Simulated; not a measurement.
AlP: Sb on a P site

The calculation used DFT PBE, scalar-relativistic, plane waves, PAW. Run with 420 eV cutoff, 2×2×2 k-mesh, shifted by half a step, Gaussian smearing of 0.01 eV, collinear spin in charge +1, -1 alone.

Host crystal, relaxed:

```
CELL_PARAMETERS angstrom
0.00000 2.75367 2.75367
2.75367 0.00000 2.75367
2.75367 2.75367 0.00000
ATOMIC_POSITIONS crystal
Al 0.00000 0.00000 0.00000
P 0.75000 0.75000 0.75000
```

Supercell of 32 atoms, rows in host cell vectors: 1 -3 1; -3 1 1; 1 1 -3. Atoms relax at the host's cell, keeping the symmetry that the supercell leaves at the site. The cell is small, so energies carry finite-size errors of tenths of an eV. The host's Kohn–Sham gap is 1.63 eV. Atoms are taken from and returned to the elements' standard states. Charged cells are corrected for image charges with the computed static dielectric tensor (mean 10.4) and aligned with the host's potential at far atoms (alignment terms reach 0.35 eV; the program doubts the alignment in some charges, where it is up to 0.35 eV). No band-filling term is added, and the Fermi level counts from the host's valence band top.

Spin-orbit coupling is left out, which matters for the bands and energies of heavy elements.

Defect: Sb on a P site at (0.750, 0.750, 0.750) of the host cell.

Q: What is the formation energy of the neutral defect?

A: 1.47 eV.

Q: Does the neutral defect carry a moment, and how do its surroundings relax?

A: The neutral run had no spin polarisation, so a moment wasn't tested. The nearest neighbours before are 4 Al at 2.38 Å; after relaxation the atoms near the site are 4 Al at 2.58 Å; the largest move is 0.20 Å.

Q: Charges +1, 0, -1 were computed. Which is stable where in the gap?

A: Among the charges computed the stable one is 0 at the valence band top and stays so across the gap. In charge +1, -1 the extra carrier would gain by moving to a band edge of the host, so it isn't bound in the gap. In charge +1, -1 the cell has partly filled bands: a level of the defect may be part filled, the carrier may sit in the host's bands, or levels may cross between the k points, so transitions that involve it are doubtful. Levels between neighbouring charges: (+1/0) -0.22 eV, (0/-1) 2.07 eV.

Cost: 7 of the runs behind this took 1.9 to 44 s of wall time each (median 18 s), on 1 to 4 threads of Arm Neoverse V1 (where recorded). Among them: PBE single point, 3.9 s on 4 threads; PBE relaxation (3 runs), 27 to 44 s each on 4 threads. Launch command of the longest: `dft run input.yaml --threads 4 --pin off --max-ram 6144MiB --backend cpu --events-out ev --progress --plain --runs-dir out`. This isn't a like-for-like benchmark. Some machines were shared, and the program was a development build.
